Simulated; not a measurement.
# SiGe: the effect of exact exchange

SiGe:

```
Ge Si
1.0
     3.90445    0.00000    0.00000
    -1.95223    3.38135    0.00000
     0.00000    0.00000    6.45078
Ge Si
2 2
Direct
  0.33333 0.66667 0.00039
  0.66667 0.33333 0.50039
  0.33333 0.66667 0.37461
  0.66667 0.33333 0.87461
```

The cell comes from a database or a generator and needn't be the stable form of this composition.

Alike in all runs:

| Property | Result |
| --- | --- |
| Program | unnamed code |
| Task | single point |
| Functional | HSE06 form with a typed share of exact exchange |
| Potentials or basis | built-in PAW |
| Cutoff | 420 eV (not typed: the program's choice for these potentials) |
| k mesh | 4 × 4 × 2 |
| Occupations | fermi-dirac, width 0.05 eV |
| Spin | no spin polarisation |

| exact exchange | gap on the mesh (eV) | pressure (GPa) |
| --- | --- | --- |
| 0.05 | 0.56 | 2.1 |
| 0.1 | 0.67 | 1.7 |
| 0.15 | 0.79 | 1.3 |
| 0.2 | ? | ? |

Question: What does the run with exact exchange 0.2 give?

Answer: gap on the mesh 0.91 eV; pressure 0.9 GPa.

Worked out: A straight line through the other rows of the gap on the mesh, of slope 2.3 eV per unit of exact exchange, extrapolates to 0.90 eV, against the run's 0.91. A straight line through the other rows of the pressure, of slope -8 GPa per unit of exact exchange, extrapolates to 0.9 GPa, against the run's 0.9.

Caveats: all runs use coarse meshes; the PAW data sets come from PBE, with cores solved anew for the run's functional, which leaves a small shift of forces and pressure; the thresholds are loose for stress.

A k mesh can miss the band edges.

Time and hardware: 4 timed runs behind this (inputs of 4 atoms) took 26 to 32 s of wall time each, on 2 threads of Intel Xeon at 2.7 GHz. Launch command: `dft run input.yaml --threads 2 --pin off --max-ram 5632MiB --backend cpu --events-out ev --progress --plain --runs-dir out`. The hosts were shared, so the times are rough. The program was a development build.
